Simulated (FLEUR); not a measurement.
# AgAu (P-6m2) in FLEUR: a series of runs

The runs below take AgAu through band structure, equation of state, with LDA.

Everything below comes from runs of FLEUR MaX-R8.1 (later development tree). Logs are shortened: lines on timing, memory, paths and dates and some standing lists are left out, and cuts for length are marked.

## Step 1: The crystal as given

It takes space group P-6m2 (No. 187, hexagonal). The conventional cell has a = 2.935 Å, b = 2.935 Å, c = 4.697 Å, α = 90.00°, β = 90.00°, γ = 120.00°. Around Au (site symmetry -6m2) lie 6 Ag at 2.90 Å and 6 Au at 2.94 Å. Ag (site symmetry -6m2) has 6 Au at 2.90 Å and 6 Ag at 2.94 Å as nearest neighbours.

The cell comes from a database or a generator and needn't be the stable form of this composition.

## Step 2: Band structure, LDA

The input, inp.xml:

```xml
<?xml version="1.0" encoding="UTF-8" standalone="no"?>
<fleurInput fleurInputVersion="0.39">
   <comment>
      AgAu                                                                                                
   </comment>
   <calculationSetup>
      <cutoffs Kmax="4.21" Gmax="13.0" GmaxXC="13.0" numbands="0"/>
      <scfLoop itmax="60" minDistance="0.00001" maxIterBroyd="15" imix="Anderson" alpha="0.05" precondParam="0.0" spinf="2.0" sdNocoIR="T"/>
      <coreElectrons ctail="T" frcor="F" kcrel="0" coretail_lmax="0"/>
      <xcFunctional name="vwn" relativisticCorrections="F"/>
      <magnetism jspins="1"/>
      <soc l_soc="F" theta="0.0" phi="0.0" spav="F"/>
      <expertModes spex="0" secvar="F"/>
      <geometryOptimization l_f="F" forcealpha="1.0" forcemix="BFGS" epsdisp="0.00001" epsforce="0.00001"/>
      <ldaU l_linMix="F" mixParam="0.05" spinf="1.0"/>
   </calculationSetup>
   <cell>
      <bzIntegration valenceElectrons="38.0" mode="hist" fermiSmearingEnergy="0.00183747">
         <kPointListSelection listName="default-1"/>
         <!-- k-points included here -->
         <xi:include xmlns:xi="http://www.w3.org/2001/XInclude" href="kpts.xml"> </xi:include>
      </bzIntegration>
      <!-- symmetry operations included here -->
      <xi:include xmlns:xi="http://www.w3.org/2001/XInclude" href="sym.xml"> </xi:include>
      <bulkLattice scale="1.0">
         <bravaisMatrix>
[... 30 lines left out ...]
         <energyParameters s="5" p="5" d="4" f="4"/>
         <lo type="SCLO" l="0" n="4" eDeriv="0"/>
         <lo type="SCLO" l="1" n="4" eDeriv="0"/>
         <lo type="SCLO" l="1" n="4" eDeriv="1"/>
         <lo type="SCLO" l="2" n="4" eDeriv="2"/>
         <lo type="SCLO" l="3" n="4" eDeriv="2"/>
      </species>
   </atomSpecies>
   <atomGroups>
      <atomGroup species="Gold (Au)">
         <relPos label="                   1">-1.000/3.000 1.000/3.000 .0000000000</relPos>
         <force calculate="T" relaxXYZ="TTT"/>
      </atomGroup>
      <atomGroup species="Silver (Ag)">
         <relPos label="                   2">.0000000000 .0000000000 1.000/2.000</relPos>
         <force calculate="T" relaxXYZ="TTT"/>
      </atomGroup>
   </atomGroups>
   <output dos="F" band="F" slice="F">
      <checks vchk="F" cdinf="F"/>
      <bandDOS minEnergy="-.5*Htr" maxEnergy="0.5*Htr" sigma="0.015" storeEVData="T"/>
      <vacuumDOS vacdos="F" integ="F" star="F" nstars="0" locx1="0.0" locy1="0.0" locx2="0.0" locy2="0.0" nstm="0" tworkf="0.0"/>
      <unfoldingBand unfoldBand="F" supercellX="1" supercellY="1" supercellZ="1"/>
      <plotting iplot="0" polar="F">
         <plot TwoD="T" vec1="  1.0  0.0  0.0" vec2="  0.0  1.0  0.0" vec3="  0.0  0.0  1.0" zero="  0.0  0.0  0.0" file="plot"/>
      </plotting>
      <chargeDensitySlicing numkpt="0" minEigenval="0.0" maxEigenval="0.0" nnne="0" pallst="F"/>
      <specialOutput eonly="F"/>
      <moessbauerParams electricFieldGradient="T" isomerShift="T" coreHyperfine="T" valenceHyperfine="T"/>
      <magneticCircularDichroism mcd="F" energyLo="-10.0" energyUp="0.0"/>
   </output>
  <!-- We include the file relax.xml here to enable relaxations (see documentation) -->
  <xi:include xmlns:xi="http://www.w3.org/2001/XInclude" href="relax.xml"> <xi:fallback/> </xi:include>
</fleurInput>
```

The input, crystal.txt:

```
AgAu
&input cartesian=F /
2.9351665953  0.0000000000  0.0000000000
-1.4675832977  2.5419288359  0.0000000000
0.0000000000  0.0000000000  4.6969050500
1.8897261246
1.0 1.0 1.0

2
79 0.6666666667  0.3333333333  0.0000000000
47 0.0000000000  0.0000000000  0.5000000000

&kpt div1=10 div2=10 div3=6 gamma=T /
```

The input, inp.xml (bands):

```
<?xml version="1.0" encoding="UTF-8" standalone="no"?>
<fleurInput fleurInputVersion="0.39">
   <comment>
      AgAu                                                                                                
   </comment>
   <calculationSetup>
      <cutoffs Kmax="4.21" Gmax="13.0" GmaxXC="13.0" numbands="0"/>
      <scfLoop itmax="60" minDistance="0.00001" maxIterBroyd="15" imix="Anderson" alpha="0.05" precondParam="0.0" spinf="2.0" sdNocoIR="T"/>
      <coreElectrons ctail="T" frcor="F" kcrel="0" coretail_lmax="0"/>
      <xcFunctional name="vwn" relativisticCorrections="F"/>
      <magnetism jspins="1"/>
      <soc l_soc="F" theta="0.0" phi="0.0" spav="F"/>
      <expertModes spex="0" secvar="F"/>
      <geometryOptimization l_f="F" forcealpha="1.0" forcemix="BFGS" epsdisp="0.00001" epsforce="0.00001"/>
      <ldaU l_linMix="F" mixParam="0.05" spinf="1.0"/>
   </calculationSetup>
   <cell>
      <bzIntegration valenceElectrons="38.0" mode="hist" fermiSmearingEnergy="0.00183747">
         <kPointListSelection listName="path-1"/>
         <!-- k-points included here -->
         <xi:include xmlns:xi="http://www.w3.org/2001/XInclude" href="kpts.xml"> </xi:include>
      </bzIntegration>
      <!-- symmetry operations included here -->
      <xi:include xmlns:xi="http://www.w3.org/2001/XInclude" href="sym.xml"> </xi:include>
      <bulkLattice scale="1.0">
         <bravaisMatrix>
[... 29 lines left out ...]
         </electronConfig>
         <energyParameters s="5" p="5" d="4" f="4"/>
         <lo type="SCLO" l="0" n="4" eDeriv="0"/>
         <lo type="SCLO" l="1" n="4" eDeriv="0"/>
         <lo type="SCLO" l="1" n="4" eDeriv="1"/>
         <lo type="SCLO" l="2" n="4" eDeriv="2"/>
         <lo type="SCLO" l="3" n="4" eDeriv="2"/>
      </species>
   </atomSpecies>
   <atomGroups>
      <atomGroup species="Gold (Au)">
         <relPos label="                   1">-1.000/3.000 1.000/3.000 .0000000000</relPos>
         <force calculate="T" relaxXYZ="TTT"/>
      </atomGroup>
      <atomGroup species="Silver (Ag)">
         <relPos label="                   2">.0000000000 .0000000000 1.000/2.000</relPos>
         <force calculate="T" relaxXYZ="TTT"/>
      </atomGroup>
   </atomGroups>
   <output dos="F" band="T" slice="F">
      <checks vchk="F" cdinf="F"/>
      <bandDOS minEnergy="-.5*Htr" maxEnergy="0.5*Htr" sigma="0.015" storeEVData="T"/>
      <vacuumDOS vacdos="F" integ="F" star="F" nstars="0" locx1="0.0" locy1="0.0" locx2="0.0" locy2="0.0" nstm="0" tworkf="0.0"/>
      <unfoldingBand unfoldBand="F" supercellX="1" supercellY="1" supercellZ="1"/>
      <plotting iplot="0" polar="F">
         <plot TwoD="T" vec1="  1.0  0.0  0.0" vec2="  0.0  1.0  0.0" vec3="  0.0  0.0  1.0" zero="  0.0  0.0  0.0" file="plot"/>
      </plotting>
      <chargeDensitySlicing numkpt="0" minEigenval="0.0" maxEigenval="0.0" nnne="0" pallst="F"/>
      <specialOutput eonly="F"/>
      <moessbauerParams electricFieldGradient="T" isomerShift="T" coreHyperfine="T" valenceHyperfine="T"/>
      <magneticCircularDichroism mcd="F" energyLo="-10.0" energyUp="0.0"/>
   </output>
  <!-- We include the file relax.xml here to enable relaxations (see documentation) -->
  <xi:include xmlns:xi="http://www.w3.org/2001/XInclude" href="relax.xml"> <xi:fallback/> </xi:include>
</fleurInput>
```

Potentials or basis: all-electron, FLAPW.

Launch:

```bash
$ inpgen -f crystal.txt -profile fastHighL
$ # inp.xml edited to the form shown
$ fleur_MPI
$ fleur_MPI   # second run, on inp.xml (bands)
```

Standard output:

```text
Welcome to FLEUR        (www.flapw.de)
      MaX-Release 8.1          (www.max-centre.eu)

 ========== k-point set info ==========
 Selected k-point list: default-1
 k-point list type: mesh
 10 x 10 x 6
 Number of k points: 56

 ------------Calculation Setup---------------------------
 Number of MPI-tasks      :            1
 Number of PE/node        :            1
 Number of OMP-threads    :            1
 Most efficient MPI parallelization for:
           1           2           4           7           8          14          28          56
 Additional eigenvalue parallelization possible
 Number of basis functions:          381
 Approximate size of matrices (H+S) per k-point:         0.004 GB
 --------------------------------------------------------
 Iteration:     1   Distance:      13.78529193 me/bohr^3
 Iteration:     2   Distance:      12.05987961 me/bohr^3
 Iteration:     3   Distance:       5.27767570 me/bohr^3
 Iteration:     4   Distance:       1.93485117 me/bohr^3
 Iteration:     5   Distance:       1.59057796 me/bohr^3
 Iteration:     6   Distance:       0.74883212 me/bohr^3
 Iteration:     7   Distance:       0.30099837 me/bohr^3
 Iteration:     8   Distance:       0.18127082 me/bohr^3
 Iteration:     9   Distance:       0.02891322 me/bohr^3
 Iteration:    10   Distance:       0.02434294 me/bohr^3
 Iteration:    11   Distance:       0.00347506 me/bohr^3
 Iteration:    12   Distance:       0.00120270 me/bohr^3
 Iteration:    13   Distance:       0.00073855 me/bohr^3
 Iteration:    14   Distance:       0.00012039 me/bohr^3
 Iteration:    15   Distance:       0.00007975 me/bohr^3
 Iteration:    16   Distance:       0.00006671 me/bohr^3
 Iteration:    17   Distance:       0.00002806 me/bohr^3
 Iteration:    18   Distance:       0.00001300 me/bohr^3
 Iteration:    19   Distance:       0.00000378 me/bohr^3

 ********************************************************************
 Run finished successfully
 Stop message:
   all done
 ********************************************************************
```

Run time: 99 s. Hardware: 1 thread of Arm Neoverse V2, shared host; peak memory 0.07 GiB.

Results:

| Property | Result |
| --- | --- |
| Free energy | -662594.7621 eV |
| Band gap along the path | none (metal or under the smearing width) |
| Valence electrons inside the program's atomic spheres | Au 16.85; Ag 17.91 (radii Au 2.33, Ag 2.57 bohr) |

Levels at the corners of the path, in eV from the Fermi level:
```
point  band 17  band 18  band 19  band 20  band 21  band 22
    Γ    -3.84    -2.39    -2.39    -0.39     3.53    14.80
    M    -2.18    -1.77     0.13     1.36     6.37     7.23
    K    -2.56    -2.44     1.78     3.20     3.32     9.33
    Γ    -3.84    -2.39    -2.39    -0.39     3.53    14.80
    A    -3.09    -3.09    -2.58    -2.58    11.16    11.83
    L    -2.41    -1.77     0.53     0.72     3.33     4.89
    H    -2.62    -2.29     3.58     3.84     4.51     5.92
    A    -3.09    -3.09    -2.58    -2.58    11.16    11.83
    L    -2.41    -1.77     0.53     0.72     3.33     4.89
    M    -2.18    -1.77     0.13     1.36     6.37     7.23
    K    -2.56    -2.44     1.78     3.20     3.32     9.33
    H    -2.62    -2.29     3.58     3.84     4.51     5.92
```

Core levels (eV from the Fermi level):
```csv
atom,levels
1 Au,"1s1/2 -80589.8, 2s1/2 -14207.1, 2p1/2 -13626.2, 2p3/2 -11792.2, 3s1/2 -3350.4, 3p1/2 -3089.0, 3p3/2 -2684.4, 4s1/2 -724.3, 3d3/2 -2249.4, 3d5/2 -2162.4, 4p1/2 -612.9, 4p3/2 -515.6, 4d3/2 -333.1, 4d5/2 -315.0, 4f5/2 -80.6, 4f7/2 -76.8"
2 Ag,"1s1/2 -25281.0, 2s1/2 -3719.5, 2p1/2 -3458.4, 2p3/2 -3283.3, 3s1/2 -678.7, 3p1/2 -574.7, 3p3/2 -543.8, 3d3/2 -359.0, 3d5/2 -352.7"
```

Caveat: spin-orbit coupling is left out, which moves the levels of the heavy elements.

## Step 3: Equation of state, LDA, 16.47 Å³/atom (volume scaled by 0.94)

Changes to inp.xml since step 2:

```diff
@@ -6,3 +6,3 @@
    <calculationSetup>
-      <cutoffs Kmax="4.21" Gmax="13.0" GmaxXC="13.0" numbands="0"/>
+      <cutoffs Kmax="4.34" Gmax="13.4" GmaxXC="13.4" numbands="0"/>
       <scfLoop itmax="60" minDistance="0.00001" maxIterBroyd="15" imix="Anderson" alpha="0.05" precondParam="0.0" spinf="2.0" sdNocoIR="T"/>
@@ -24,3 +24,3 @@
       <xi:include xmlns:xi="http://www.w3.org/2001/XInclude" href="sym.xml"> </xi:include>
-      <bulkLattice scale="1.0">
+      <bulkLattice scale="0.9795861087">
          <bravaisMatrix>
@@ -34,3 +34,3 @@
       <species name="Gold (Au)" element="Au" atomicNumber="79">
-         <mtSphere radius="2.33" gridPoints="771" logIncrement="0.017"/>
+         <mtSphere radius="2.26" gridPoints="771" logIncrement="0.017"/>
          <atomicCutoffs lmax="9" lnonsphr="9"/>
@@ -49,3 +49,3 @@
       <species name="Silver (Ag)" element="Ag" atomicNumber="47">
-         <mtSphere radius="2.57" gridPoints="849" logIncrement="0.015"/>
+         <mtSphere radius="2.49" gridPoints="849" logIncrement="0.015"/>
          <atomicCutoffs lmax="10" lnonsphr="10"/>
```

Potentials or basis: all-electron, FLAPW.

Launch:

```bash
$ inpgen -f crystal.txt -profile fastHighL
$ # inp.xml edited to the form shown
$ fleur_MPI
```

It took 93 s on 1 thread of Arm Neoverse V2, shared host; peak memory 0.09 GiB.

The run converged. Its results:

```yaml
Free_energy: -662594.8359 eV
Band_gap_on_the_k_mesh: none (metal or under the smearing width)
Valence_electrons_inside_the_program's_atomic_spheres: Au 16.64; Ag 17.79 (radii Au 2.26, Ag 2.49 bohr)
```

## Step 4: Equation of state, LDA, 16.82 Å³/atom (volume scaled by 0.96)

Changes to inp.xml since step 3:

```diff
@@ -24,3 +24,3 @@
       <xi:include xmlns:xi="http://www.w3.org/2001/XInclude" href="sym.xml"> </xi:include>
-      <bulkLattice scale="0.9795861087">
+      <bulkLattice scale="0.9864848297">
          <bravaisMatrix>
```

Launch:

```bash
$ inpgen -f crystal.txt -profile fastHighL
$ # inp.xml edited to the form shown
$ fleur_MPI
```

It took 96 s on 1 thread of Arm Neoverse V2, shared host; peak memory 0.09 GiB.

It converged, with:

- Free energy: -662594.8226 eV
- Band gap on the k mesh: none (metal or under the smearing width)
- Valence electrons inside the program's atomic spheres: Au 16.63; Ag 17.76 (radii Au 2.26, Ag 2.49 bohr)

## Step 5: Equation of state, LDA, 17.52 Å³/atom

Changes to inp.xml since step 4:

```diff
@@ -24,3 +24,3 @@
       <xi:include xmlns:xi="http://www.w3.org/2001/XInclude" href="sym.xml"> </xi:include>
-      <bulkLattice scale="0.9864848297">
+      <bulkLattice scale="1.0000000000">
          <bravaisMatrix>
```

Launch:

```bash
$ inpgen -f crystal.txt -profile fastHighL
$ # inp.xml edited to the form shown
$ fleur_MPI
```

It took 1.8 min on 1 thread of Arm Neoverse V2, shared host; peak memory 0.09 GiB.

Results (log left out):

| Item | Value |
| --- | --- |
| Free energy | -662594.7606 eV |
| Band gap on the k mesh | none (metal or under the smearing width) |
| Valence electrons inside the program's atomic spheres | Au 16.60; Ag 17.72 (radii Au 2.26, Ag 2.49 bohr) |

## Step 6: Equation of state, LDA, 18.22 Å³/atom (volume scaled by 1.04)

Changes to inp.xml since step 5:

```diff
@@ -24,3 +24,3 @@
       <xi:include xmlns:xi="http://www.w3.org/2001/XInclude" href="sym.xml"> </xi:include>
-      <bulkLattice scale="1.0000000000">
+      <bulkLattice scale="1.0131594038">
          <bravaisMatrix>
```

Potentials or basis: all-electron, FLAPW.

Launch:

```bash
$ inpgen -f crystal.txt -profile fastHighL
$ # inp.xml edited to the form shown
$ fleur_MPI
```

It took 1.9 min on 1 thread of Arm Neoverse V2, shared host; peak memory 0.09 GiB.

Results (log left out):

* Free energy: -662594.6614 eV
* Band gap on the k mesh: none (metal or under the smearing width)
* Valence electrons inside the program's atomic spheres: Au 16.59; Ag 17.68 (radii Au 2.26, Ag 2.49 bohr)

## Step 7: Equation of state, LDA, 18.57 Å³/atom (volume scaled by 1.06)

Changes to inp.xml since step 6:

```diff
@@ -24,3 +24,3 @@
       <xi:include xmlns:xi="http://www.w3.org/2001/XInclude" href="sym.xml"> </xi:include>
-      <bulkLattice scale="1.0131594038">
+      <bulkLattice scale="1.0196128224">
          <bravaisMatrix>
```

Launch:

```bash
$ inpgen -f crystal.txt -profile fastHighL
$ # inp.xml edited to the form shown
$ fleur_MPI
```

It took 2 min on 1 thread of Arm Neoverse V2, shared host; peak memory 0.09 GiB.

It converged, with:

```
Free energy                                           : -662594.6009 eV
Band gap on the k mesh                                : none (metal or under the smearing width)
Valence electrons inside the program's atomic spheres : Au 16.58; Ag 17.66 (radii Au 2.26, Ag 2.49 bohr)
```

## Step 8: Equation of state, LDA

No new run: the results of the series are fitted here.

Results:

- Equilibrium volume: 16.32 Å³/atom (rough: see the caveat)
- Bulk modulus at fixed shape and positions: 161 GPa (rough)

Energy against volume, from the lowest point:
```csv
volume (Å³/atom),energy (meV/atom)
16.470,0.00
16.821,6.65
17.522,37.65
18.223,87.24
18.573,117.47
```

Caveat: the minimum lies near or beyond the end of the volumes run; the cell was scaled at fixed shape and fractional positions, which overstates the stiffness of a crystal with free parameters, most of all of layers and chains.
